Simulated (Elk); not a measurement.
Hf: computed DOS

```cif
data_structure
_symmetry_space_group_name_H-M 'P 1'
_symmetry_Int_Tables_number 1
_cell_length_a 4.9623
_cell_length_b 4.9623
_cell_length_c 3.0862
_cell_angle_alpha 90.000
_cell_angle_beta 90.000
_cell_angle_gamma 120.000
_cell_volume 65.82
loop_
_atom_site_label
_atom_site_type_symbol
_atom_site_fract_x
_atom_site_fract_y
_atom_site_fract_z
_atom_site_occupancy
Hf1 Hf 0.66667 0.33333 0.50000 1
Hf2 Hf 0.33333 0.66667 0.50000 1
Hf3 Hf 0.00000 0.00000 0.00000 1
```

The runs use the primitive cell with vectors (4.962, 0.000, 0.000), (-2.481, 4.298, 0.000), (0.000, 0.000, 3.086) Å, to which the k mesh refers.

The cell is the one relaxed in the Materials Project (mp-1009460), not relaxed further here; entries there can be hypothetical.

No spin–orbit coupling, which matters for the heavy atoms here.

These are results of DFT, PBE, all-electron APW+lo, Dirac cores, scalar-relativistic bands in Elk 11.2.3 with local patches, not measurements.

Sampling and basis: a Γ-centred 8×8×11 k mesh, Fermi–Dirac smearing of 0.0272 eV, R·Kmax = 8 on the mean sphere radius, lmax = 10, no spin polarisation; no run of a second program bears this one out, and levels, gaps and moments can depend on Elk's basis and start.

Q: Which of the resolved shells contributes most within 0.3 eV of the Fermi level?

A: Hf d, with 47 % of all states there; Hf p follows with 6 %.

Q: Where is the centre of the filled Hf d states between -15 eV and the top of the filled states?

A: -1.54 eV from the Fermi level.

Q: Tabulate the density of states.

A: States per eV and cell, averaged over 0.4 eV, from -5.9 to 3.9 eV, with energies (bin centres) from the Fermi level; empty bins are left out. The partial columns, the largest 3 alone, are parts inside the muffin-tin spheres by angular momentum, or the part between the spheres (interstitial), summed over atoms of an element.
```
E (eV)  total  Hf d  interstitial  Hf p
  -5.8   0.34  0.00          0.23  0.01
  -5.4   0.42  0.01          0.28  0.02
  -5.0   0.57  0.02          0.37  0.03
  -4.7   0.65  0.04          0.42  0.03
  -4.3   0.74  0.06          0.47  0.04
  -3.9   1.14  0.15          0.70  0.06
  -3.5   1.92  0.41          1.13  0.08
  -3.1   2.08  0.53          1.18  0.08
  -2.7   2.26  0.67          1.25  0.09
  -2.3   2.16  0.76          1.16  0.09
  -2.0   2.75  1.07          1.46  0.12
  -1.6   2.90  1.28          1.44  0.12
  -1.2   3.67  1.65          1.78  0.19
  -0.8   4.45  1.96          2.16  0.28
  -0.4   3.22  1.45          1.53  0.21
   0.0   2.38  1.10          1.07  0.14
   0.4   3.22  1.59          1.38  0.16
   0.7   3.63  1.90          1.48  0.16
   1.1   3.62  1.98          1.41  0.16
   1.5   4.96  2.86          1.78  0.24
   1.9   4.03  2.44          1.34  0.20
   2.3   2.51  1.61          0.79  0.07
   2.7   2.05  1.31          0.63  0.06
   3.1   1.70  1.13          0.48  0.04
   3.4   2.08  1.39          0.59  0.04
   3.8   2.29  1.53          0.63  0.05
```

Time and hardware: the Elk run behind this (3 atoms in its input) needed 4.5 min on one thread of Arm Neoverse N1. The command was `OMP_NUM_THREADS=1 elk`. The host was shared with other jobs.
